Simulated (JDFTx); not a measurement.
## KCl (Sylvite): equation of state with LDA

Crystal: KCl (Sylvite).

```xyz
2
Lattice="0.0000 3.1465 3.1465 3.1465 0.0000 3.1465 3.1465 3.1465 0.0000" Properties=species:S:1:pos:R:3 pbc="T T T"
K     0.0000    0.0000    0.0000
Cl    3.1465    3.1465    3.1465
```

```yaml
Program: JDFTx 1.7.0 (patched build)
Task: equation of state
Functional: LDA
Potentials_or_basis: PseudoDojo-SR-LDA-0.4.1-standard with smoothed tails
Cutoff: 980 eV
Density_cutoff: 7837 eV
k_mesh: 7 × 7 × 7
Occupations: fermi-dirac, width 0.05 eV
Spin: no spin polarisation
Local_potential_set_to_-Z/r_beyond: 6 bohr
Bands: 14
Density_cutoff_over_wavefunction_cutoff: 8
Max_SCF_steps: 100
SCF_threshold_on_the_energy: 1e-09 Ha
Solver_of_the_electrons: scf
```

- Equilibrium volume: 28.03 Å³/atom (rough: see the caveat)
- Bulk modulus: 24 GPa (rough)

Energy against volume, from the lowest point:
```
volume (Å³/atom)  energy (meV/atom)
          29.282               0.00
          29.905               4.47
          30.528              10.34
          31.151              17.44
          31.774              25.61
          32.397              34.70
          33.020              44.61
```

Caveat: the minimum lies near or beyond the end of the volumes run.
